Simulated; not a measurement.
Level of theory: DFT PBE, scalar-relativistic, plane waves, PAW. All cells share a 420 eV cutoff and Γ-centred k meshes spaced at most about 0.3 Å⁻¹ (about 0.25 or finer for metals, 2π included). No spin polarisation.

Each guess is relaxed in cell and atoms at zero pressure, on a coarse mesh first where it starts far from rest and then on a converged one. The steps can't lower the symmetry of the start, but it can rise. Energies are static (0 K, no zero-point motion).

This guess for NbTe₂ isn't its lowest structure:

```yaml
crystal:
  lattice:
    - [4.59329, 0.00000, 0.00000]
    - [0.00000, 4.59329, 0.00000]
    - [0.00000, 0.00000, 4.25525]
  atoms:
    - { symbol: Nb, position: [0.00000, 0.00000, 0.81856] }
    - { symbol: Te, position: [0.50000, 0.00000, 0.80873] }
    - { symbol: Te, position: [0.00000, 0.50000, 0.80873] }
```

Q: What does it relax into?

A: P4mm at 29.9 Å³/atom → P4/mmm at 30.9 Å³/atom. Conventional cell: a = 5.588 Å, c = 2.970 Å. Nb has 4 Te at 2.79 Å and 2 Nb at 2.97 Å; Te has 2 Nb at 2.79 Å and 2 Te at 2.97 Å.

```
Nb Te
1.0
     5.58827    0.00000    0.00000
     0.00000    5.58827    0.00000
     0.00000    0.00000    2.96962
Nb Te
1 2
Direct
  0.00000 0.00000 0.50000
  0.50000 0.00000 0.50000
  0.00000 0.50000 0.50000
```

Q: Compare it with the lowest NbTe₂ structure at this level.

A: It lies 0.74 eV/atom above the lowest of the 10 forms computed, a structure that the Crystallography Open Database (COD) lists. Space group C2/m (No. 12), monoclinic, a = 15.168 Å, b = 3.656 Å, c = 9.684 Å, β = 112.3°. Around Nb on a site of symmetry m lie 6 Te at 2.69–2.93 Å and 2 Nb at 3.32 Å; Nb on a site of symmetry 2/m has 6 Te at 2.85–2.90 Å, 4 Nb at 3.32 Å and 2 Nb at 3.66 Å; Te on its first site has 3 Nb at 2.86–2.93 Å; Te on its second site has 3 Nb at 2.76–2.90 Å; 1 more site not described. That form has 27.6 Å³/atom and no gap on its mesh, nor has the guess's end. Counting Te atoms around Nb (those within 1.25 times the shortest such distance or 1.15 times the sum of covalent radii), the guess's end has Nb 4 and the lowest form has Nb 6. The guess's end holds Te–Te chains (shortest 2.97 Å); in the lowest form the shortest Te–Te distance is 3.49 Å.

Weakly bound directions are ill-defined at this level, which has no dispersion term (C2/m), and this can change margins and order among such cells. Spin–orbit coupling, which can matter for Te, is left out. Some types were kept out of the candidates beforehand, so the set may lack a known form.
